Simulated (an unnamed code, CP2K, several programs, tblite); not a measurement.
Energy against volume for a 4-atom cell of NaCuO2 (C2/m) from a materials database, at fixed shape and fractional coordinates, computed by several methods (PBE and r2SCAN, where shown, with plane waves in the unnamed code); the cell shown is that of r2SCAN. With free coordinates or axes held, a curve is too stiff, and on another method's shape its minimum isn't the method's own volume. The symmetry is C2/m (No. 12, monoclinic); a = 6.390 Å, b = 2.729 Å, c = 6.076 Å, β = 120.8° in the conventional setting, 11.38 Å³ an atom. Na is surrounded by 6 O at 2.35–2.38 Å; Cu is surrounded by 4 O at 1.83 Å; O is surrounded by 2 Cu at 1.83 Å and 3 Na at 2.35–2.38 Å. Spin-unpolarised throughout; all numbers are computed. Energies count from each curve's lowest point; fits are third-order Birch-Murnaghan.

```
Na Cu O
1.0
     3.19487   -1.36460   -0.00702
     3.19487    1.36460   -0.00702
    -3.09758    0.00000    5.22766
Na Cu O
1 1 2
Cartesian
  -1.5488 0.0000 2.6138
  0.0000 0.0000 0.0000
  2.9267 0.0000 1.1791
  0.3654 0.0000 4.0346
```

light PBE (260 eV, its own mesh), on the shape of the cell shown:
```tsv
V (Å³/atom)	E (meV/atom)
10.470	76.91
10.926	51.24
11.381	11.04
11.836	0.00
12.291	6.70
12.746	42.62
```
The points scatter about a smooth fit, as a low cutoff and a light mesh can make them, so no fit is quoted.

**Question.** r2SCAN, on the shape of its own relaxed cell, gives

| V (Å³/atom) | E (meV/atom) |
| --- | --- |
| 10.698 | 18.44 |
| 11.039 | 4.36 |
| 11.381 | 0.00 |
| 11.722 | 3.86 |
| 12.064 | 14.66 |

What equilibrium volume and bulk modulus follow?

**Answer.** V₀ = 11.38 Å³ an atom and B₀ = 128 GPa.

PBE/SZV (CP2K), on the shape of the cell shown:
```csv
V (Å³/atom),E (meV/atom)
10.015,276.80
10.698,138.07
11.381,54.47
12.064,11.68
12.746,0.00
```
The lowest point is an end point, so the minimum isn't bracketed.

**Question.** PBE/DZVP (CP2K), on the shape of the cell shown, gives
```
V (Å³/atom)  E (meV/atom)
     10.015        175.53
     10.698         72.29
     11.381         18.10
     12.064          0.00
     12.746          9.31
```
What equilibrium volume and bulk modulus follow?

**Answer.** V₀ = 12.14 Å³ an atom and B₀ = 109 GPa.

GFN2-xTB (tblite), on the shape of the cell shown, as a cluster of 128 atoms at the zone centre:
```
V (Å³/atom)  E (meV/atom)
     10.015          0.00
     10.698         44.89
     11.381         95.05
     12.064        150.48
     12.746        210.33
```
The lowest point is an end point, so the minimum isn't bracketed.

Wall time of the runs, where recorded: PBE single point in the unnamed code (6 runs, 4 atoms), 0.62 to 1 s each on 2 threads; r2SCAN single point in the unnamed code (5 runs, 4 atoms), 7.7 to 8.7 s each on 2 threads. They ran on Arm Neoverse V1. The times give a sense of scale, and aren't a controlled comparison. The hosts were shared, so the times are rough. The unnamed code was a development build.
